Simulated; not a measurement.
A trial cell of CdS2, before relaxation:

```cif
data_structure
_symmetry_space_group_name_H-M 'P 1'
_symmetry_Int_Tables_number 1
_cell_length_a 3.6296
_cell_length_b 3.6296
_cell_length_c 6.5973
_cell_angle_alpha 90.000
_cell_angle_beta 90.000
_cell_angle_gamma 104.396
_cell_volume 84.18
loop_
_atom_site_label
_atom_site_type_symbol
_atom_site_fract_x
_atom_site_fract_y
_atom_site_fract_z
_atom_site_occupancy
Cd1 Cd 0.50000 0.50000 0.00000 1
S1 S 0.00000 0.00000 0.50000 1
S2 S 0.00000 0.00000 0.00000 1
```

Method: DFT PBE, scalar-relativistic, plane waves, PAW. Cutoff 420 eV, Gaussian smearing, Γ-centred meshes. Cell and atoms relax first on a coarse mesh and then on a finer one. In between, the cell is made exact in the group found at 0.06 Å. In metals the finer mesh still leaves noise of several meV/atom or more. The steps can't lower the symmetry of their start. No spin polarisation.

A guess keeps its type if space group and coordination stay and the shape of the cell changes little (axis ratios within about 15 %, angles within 6°); the volume may change.

Q: Does this structure survive the relaxation?

A: It doesn't keep its type. The symmetry goes from Cmmm (No. 65) to P4/mmm (No. 123). The volume per atom shrinks by 19.3 %, from 28.1 to 22.6 Å³. The shortest distance goes from 2.22 Å (Cd–S) to 2.39 Å (S–S). Counting neighbours within 15 % of an atom's shortest distance, the start has Cd 2, S 2/6 and the end Cd 4, S 2/6. In detail, at the end Cd has 4 S at 2.67 Å; S on its first site has 2 S at 2.39 Å; S on its second site has 2 S at 2.39 Å and 4 Cd at 2.67 Å.

```cif
data_structure
_symmetry_space_group_name_H-M 'P4/mmm'
_symmetry_Int_Tables_number 123
_cell_length_a 3.7705
_cell_length_b 3.7705
_cell_length_c 4.7775
_cell_angle_alpha 90.000
_cell_angle_beta 90.000
_cell_angle_gamma 90.000
_cell_volume 67.92
loop_
_atom_site_label
_atom_site_type_symbol
_atom_site_symmetry_multiplicity
_atom_site_Wyckoff_symbol
_atom_site_fract_x
_atom_site_fract_y
_atom_site_fract_z
_atom_site_occupancy
Cd1 Cd 1 c 0.50000 0.50000 0.00000 1
S1 S 1 b 0.00000 0.00000 0.50000 1
S2 S 1 a 0.00000 0.00000 0.00000 1
```

Energies over the elements count from the elements' standard structures at the same level, with no fitted energy shifts.

Q: At what energy does it end?

A: +0.22 eV/atom. The separate elements lie lower, so it is unstable against them.

The last run used a 12×12×10 mesh (in the run's order of axes) for its 3-atom cell and Gaussian smearing of 0.10 eV. The reference form of S is held partly by dispersion forces, which this level lacks. A structure relaxed within its symmetry needn't be a true minimum. Another cell of CdS2 relaxed alike, in Pa-3 (a Materials Project cell), lies 0.56 eV/atom lower, so this cell isn't the stable form at this level.

In counts of neighbours, a slash parts the counts of unlike sites.

Wall-clock times, where recorded: PBE single point (3 atoms), 5.7 s; PBE cell relaxation (3 runs, 3 to 12 atoms), 69 s to 2.1 min each. They ran on one thread of Intel Xeon at 2.7 GHz. Launch command: `dft run input.yaml --threads 1 --pin off --max-ram 2560MiB --backend cpu --events-out ev --progress --plain --runs-dir out`. The times give a sense of scale, and aren't a controlled comparison. The hosts were shared with other jobs. The program was a development build.
